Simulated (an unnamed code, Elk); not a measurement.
CdTe: eigenvalues along the path

```
Cd Te
1.0
     4.63327    0.00000    0.00000
    -2.31663    4.01253    0.00000
     0.00000    0.00000    7.52641
Cd Te
2 2
Direct
  0.33333 0.66667 0.00036
  0.66667 0.33333 0.50036
  0.33333 0.66667 0.37464
  0.66667 0.33333 0.87464
```

Atom numbers follow the list: Cd1, Cd2, Te3, Te4.

Structure from Materials Project entry mp-12779 (possibly hypothetical), not relaxed further. The listed cell was then made from it by scaling, straining or moving an atom.

No spin–orbit coupling, which matters for the heavy atoms here.

These are results of Elk 11.2.3 with local patches, DFT, PBE, all-electron APW+lo, Dirac cores, scalar-relativistic bands, not measurements.

Sampling and basis: a Γ-centred 7×7×4 k mesh, Fermi–Dirac smearing of 0.0272 eV, R·Kmax = 8 on the mean sphere radius, lmax = 10, no spin polarisation; the unnamed code's LAPW agrees with Elk's plain run of this crystal within 0.15 eV in the gap (where the two part, Elk's levels and gaps are left out).

Path points, in fractions of the reciprocal vectors: Γ (0.000, 0.000, 0.000), M (0.500, 0.000, 0.000), K (0.333, 0.333, 0.000), A (0.000, 0.000, 0.500), L (0.500, 0.000, 0.500), H (0.333, 0.333, 0.500). Levels in eV from the valence-band top; bands 17 to 49, counted from the lowest band of the run. The gap is 0.72 eV, direct at Γ.

```
# k(1/Å) point b17 b18 b19 b20 b21 b22 b23 b24 b25 b26 b27 b28 b29 b30 b31 b32 b33 b34 b35 b36 b37 b38 b39 b40 b41 b42 b43 b44 b45 b46 b47 b48 b49
0.000 Γ -11.03 -10.65 -8.20 -8.18 -8.18 -8.13 -8.13 -7.97 -7.97 -7.94 -7.94 -7.61 -4.29 -0.78 -0.78 -0.04 0.00 0.00 0.72 1.58 4.53 4.53 4.85 5.71 5.71 7.33 7.62 7.80 7.80 8.51 9.14 9.27 9.27
0.157 - -11.00 -10.64 -8.19 -8.18 -8.16 -8.13 -8.13 -7.97 -7.97 -7.94 -7.93 -7.59 -4.25 -1.26 -0.91 -0.76 -0.12 -0.07 1.40 2.04 4.30 4.67 4.98 5.59 5.96 7.05 7.42 7.66 7.92 9.02 9.57 9.66 9.87
0.313 - -10.92 -10.60 -8.17 -8.16 -8.11 -8.10 -8.08 -7.98 -7.97 -7.95 -7.93 -7.54 -4.13 -2.08 -1.73 -1.19 -0.37 -0.26 2.11 2.61 4.25 4.97 4.97 5.90 6.39 6.64 7.10 7.64 8.75 9.41 10.45 10.52 10.89
0.470 - -10.80 -10.57 -8.15 -8.14 -8.08 -8.08 -8.00 -7.98 -7.96 -7.93 -7.92 -7.47 -4.07 -2.77 -2.50 -1.50 -0.74 -0.49 2.46 2.67 4.44 4.96 5.16 6.46 6.85 6.90 7.55 8.15 8.46 9.68 10.89 11.04 12.07
0.626 - -10.71 -10.55 -8.14 -8.13 -8.05 -8.05 -8.01 -7.98 -7.95 -7.92 -7.76 -7.44 -4.16 -3.38 -2.66 -1.71 -1.15 -0.67 2.48 2.67 4.25 5.19 5.32 6.51 7.18 7.96 8.50 8.54 9.17 9.18 11.11 11.28 12.03
0.783 M -10.66 -10.55 -8.14 -8.13 -8.05 -8.04 -8.01 -7.98 -7.94 -7.92 -7.64 -7.47 -4.22 -3.65 -2.59 -1.79 -1.36 -0.73 2.45 2.67 4.16 5.18 5.61 6.23 7.39 8.37 8.99 9.00 9.37 10.13 10.89 10.92 11.29
0.896 - -10.66 -10.55 -8.13 -8.13 -8.05 -8.04 -8.01 -7.98 -7.95 -7.92 -7.63 -7.46 -4.19 -3.65 -2.58 -1.92 -1.38 -0.90 2.72 2.89 4.04 5.21 5.59 6.40 7.32 8.41 8.78 8.78 9.13 10.28 10.36 11.00 11.21
1.009 - -10.64 -10.55 -8.14 -8.12 -8.05 -8.04 -8.00 -7.97 -7.95 -7.93 -7.60 -7.45 -4.11 -3.67 -2.61 -2.12 -1.48 -1.25 3.36 3.37 3.78 5.43 5.57 6.67 7.10 7.95 8.07 8.95 9.18 9.77 9.91 10.70 11.68
1.122 - -10.61 -10.56 -8.14 -8.10 -8.06 -8.04 -7.98 -7.97 -7.96 -7.94 -7.55 -7.45 -3.99 -3.73 -2.78 -2.08 -1.64 -1.54 3.51 3.85 3.97 5.75 5.90 6.71 6.78 7.26 7.81 8.82 8.90 9.32 10.34 10.45 11.95
1.235 K -10.58 -10.58 -8.14 -8.08 -8.08 -8.04 -7.97 -7.97 -7.97 -7.94 -7.49 -7.49 -3.86 -3.86 -2.89 -1.87 -1.87 -1.65 3.43 4.09 4.09 6.42 6.42 6.46 6.46 6.49 8.16 8.56 8.56 9.14 10.21 11.33 11.75
1.386 - -10.63 -10.55 -8.14 -8.10 -8.06 -8.04 -7.98 -7.97 -7.96 -7.94 -7.61 -7.43 -4.02 -3.63 -2.70 -2.22 -1.49 -1.49 3.58 3.74 4.05 5.52 5.98 6.26 6.69 7.38 8.02 8.40 9.35 9.77 10.38 10.79 11.07
1.536 - -10.71 -10.55 -8.14 -8.13 -8.07 -8.06 -7.98 -7.97 -7.96 -7.94 -7.78 -7.42 -4.06 -3.21 -2.48 -2.24 -1.13 -1.07 3.26 3.71 3.99 4.75 5.65 5.96 6.86 7.00 8.26 8.65 9.58 9.90 10.42 10.91 11.25
1.687 - -10.82 -10.57 -8.15 -8.15 -8.09 -8.08 -7.99 -7.97 -7.97 -7.95 -7.91 -7.47 -4.06 -2.56 -2.43 -1.69 -0.70 -0.66 2.74 3.27 4.24 4.51 5.45 5.61 6.63 7.14 7.82 7.83 9.26 9.47 10.37 11.17 11.25
1.838 - -10.92 -10.61 -8.17 -8.16 -8.11 -8.11 -8.09 -7.98 -7.97 -7.95 -7.93 -7.54 -4.14 -1.94 -1.72 -1.19 -0.33 -0.32 2.13 2.72 4.10 4.81 5.24 5.50 6.52 6.88 6.90 7.70 8.74 9.58 9.79 10.71 10.97
1.988 - -11.00 -10.64 -8.19 -8.18 -8.16 -8.13 -8.13 -7.97 -7.97 -7.94 -7.94 -7.59 -4.25 -1.22 -0.93 -0.69 -0.12 -0.08 1.38 2.02 4.31 4.66 4.98 5.59 5.95 7.21 7.23 7.76 7.88 9.01 9.45 9.77 9.78
2.139 Γ -11.03 -10.65 -8.20 -8.18 -8.18 -8.13 -8.13 -7.97 -7.97 -7.94 -7.94 -7.61 -4.29 -0.78 -0.78 -0.04 0.00 0.00 0.72 1.58 4.53 4.53 4.85 5.71 5.71 7.33 7.62 7.80 7.80 8.51 9.14 9.27 9.27
2.278 - -11.01 -10.67 -8.18 -8.18 -8.18 -8.14 -8.14 -7.96 -7.96 -7.94 -7.94 -7.69 -4.07 -0.75 -0.74 -0.74 -0.06 -0.06 1.34 1.64 4.58 4.58 4.68 5.58 5.58 7.16 7.45 7.99 7.99 9.02 9.10 9.53 9.53
2.417 - -10.93 -10.74 -8.17 -8.17 -8.15 -8.15 -8.12 -7.96 -7.96 -7.94 -7.94 -7.85 -3.48 -1.73 -0.61 -0.61 -0.22 -0.22 1.80 1.91 4.66 4.73 4.73 5.29 5.29 6.23 7.72 8.53 8.53 8.66 10.09 10.09 10.27
2.556 A -10.84 -10.84 -8.16 -8.16 -8.16 -8.16 -8.01 -8.01 -7.95 -7.95 -7.95 -7.95 -2.67 -2.67 -0.42 -0.42 -0.42 -0.42 1.97 1.97 4.98 4.98 4.98 4.98 5.26 5.26 8.13 8.13 9.36 9.36 9.36 9.36 11.30
2.687 - -10.82 -10.82 -8.15 -8.15 -8.15 -8.15 -8.01 -8.01 -7.95 -7.95 -7.94 -7.94 -2.70 -2.70 -0.69 -0.69 -0.49 -0.49 2.28 2.28 4.61 4.61 5.13 5.13 5.50 5.50 8.25 8.25 9.24 9.24 9.45 9.45 11.00
2.817 - -10.78 -10.78 -8.14 -8.14 -8.14 -8.14 -8.00 -8.00 -7.95 -7.95 -7.90 -7.90 -2.87 -2.87 -1.13 -1.13 -0.68 -0.68 2.73 2.73 4.31 4.31 5.52 5.52 5.60 5.60 8.39 8.39 9.04 9.04 9.88 9.88 10.90
2.948 - -10.71 -10.71 -8.13 -8.13 -8.12 -8.12 -7.99 -7.99 -7.94 -7.94 -7.83 -7.83 -3.23 -3.23 -1.38 -1.38 -0.91 -0.91 2.75 2.75 4.29 4.29 5.86 5.86 6.02 6.02 8.30 8.30 9.01 9.01 10.57 10.57 11.38
3.078 - -10.65 -10.65 -8.12 -8.12 -8.10 -8.10 -7.99 -7.99 -7.94 -7.94 -7.72 -7.72 -3.69 -3.69 -1.41 -1.41 -1.12 -1.12 2.53 2.53 4.14 4.14 6.43 6.43 6.53 6.53 8.28 8.28 9.31 9.31 10.98 10.98 12.51
3.209 - -10.61 -10.61 -8.11 -8.11 -8.09 -8.09 -7.99 -7.99 -7.94 -7.94 -7.61 -7.61 -4.06 -4.06 -1.37 -1.37 -1.27 -1.27 2.35 2.35 3.95 3.95 6.64 6.64 7.06 7.06 8.69 8.69 10.00 10.00 11.21 11.21 12.33
3.339 L -10.60 -10.60 -8.11 -8.11 -8.08 -8.08 -7.98 -7.98 -7.93 -7.93 -7.57 -7.57 -4.20 -4.20 -1.34 -1.34 -1.32 -1.32 2.28 2.28 3.87 3.87 6.69 6.69 7.18 7.18 9.20 9.20 10.64 10.64 11.06 11.06 11.82
3.452 - -10.59 -10.59 -8.11 -8.11 -8.09 -8.09 -7.98 -7.98 -7.94 -7.94 -7.56 -7.56 -4.19 -4.19 -1.59 -1.59 -1.21 -1.21 2.44 2.44 3.99 3.99 6.27 6.27 7.43 7.43 9.05 9.05 10.48 10.48 11.15 11.15 11.75
3.565 - -10.58 -10.58 -8.11 -8.11 -8.09 -8.09 -7.98 -7.98 -7.94 -7.94 -7.53 -7.53 -4.17 -4.17 -1.94 -1.94 -1.15 -1.15 2.72 2.72 4.40 4.40 5.76 5.76 7.38 7.38 8.75 8.75 10.26 10.26 11.57 11.57 12.06
3.678 - -10.57 -10.57 -8.10 -8.10 -8.09 -8.09 -7.97 -7.97 -7.95 -7.95 -7.50 -7.50 -4.15 -4.15 -2.24 -2.24 -1.11 -1.11 2.88 2.88 4.95 4.95 5.48 5.48 7.15 7.15 8.17 8.17 10.46 10.46 11.85 11.85 12.54
3.791 H -10.57 -10.57 -8.10 -8.10 -8.09 -8.09 -7.97 -7.97 -7.96 -7.96 -7.48 -7.48 -4.15 -4.15 -2.35 -2.35 -1.09 -1.09 2.92 2.92 5.10 5.10 5.53 5.53 7.30 7.30 7.62 7.62 10.57 10.57 11.96 11.96 12.79
3.942 - -10.58 -10.58 -8.10 -8.10 -8.09 -8.09 -7.98 -7.98 -7.95 -7.95 -7.52 -7.52 -4.09 -4.09 -2.18 -2.18 -1.13 -1.13 2.92 2.92 4.96 4.96 5.52 5.52 6.63 6.63 8.64 8.64 10.56 10.56 11.75 11.75 12.03
4.093 - -10.62 -10.62 -8.11 -8.11 -8.09 -8.09 -7.99 -7.99 -7.95 -7.95 -7.64 -7.64 -3.84 -3.84 -1.79 -1.79 -1.23 -1.23 3.00 3.00 4.60 4.60 5.56 5.56 6.26 6.26 9.00 9.00 10.27 10.27 11.38 11.38 11.75
4.243 - -10.68 -10.68 -8.12 -8.12 -8.11 -8.11 -7.99 -7.99 -7.95 -7.95 -7.78 -7.78 -3.40 -3.40 -1.38 -1.38 -1.22 -1.22 3.09 3.09 4.28 4.28 5.38 5.38 6.32 6.32 8.52 8.52 9.28 9.28 10.98 10.98 11.91
4.394 - -10.76 -10.76 -8.14 -8.14 -8.13 -8.13 -8.00 -8.00 -7.95 -7.95 -7.88 -7.88 -2.95 -2.95 -1.20 -1.20 -0.82 -0.82 2.92 2.92 4.19 4.19 5.40 5.40 5.87 5.87 8.43 8.43 8.92 8.92 10.28 10.28 10.97
4.545 - -10.81 -10.81 -8.15 -8.15 -8.15 -8.15 -8.01 -8.01 -7.95 -7.95 -7.94 -7.94 -2.72 -2.72 -0.75 -0.75 -0.52 -0.52 2.36 2.36 4.54 4.54 5.18 5.18 5.52 5.52 8.29 8.29 9.17 9.17 9.52 9.52 10.97
4.696 A -10.84 -10.84 -8.16 -8.16 -8.16 -8.16 -8.01 -8.01 -7.95 -7.95 -7.95 -7.95 -2.67 -2.67 -0.42 -0.42 -0.42 -0.42 1.97 1.97 4.98 4.98 4.98 4.98 5.26 5.26 8.13 8.13 9.36 9.36 9.36 9.36 11.30
```

Wall-clock with 4 atoms in the input: unnamed code, 3.1 min, on one thread of Arm Neoverse N1 or Intel Xeon Platinum 8259CL (Skylake/Cascade Lake), where recorded. Time covers all that its run computed. Some hosts were shared, and the unnamed code was a development build.
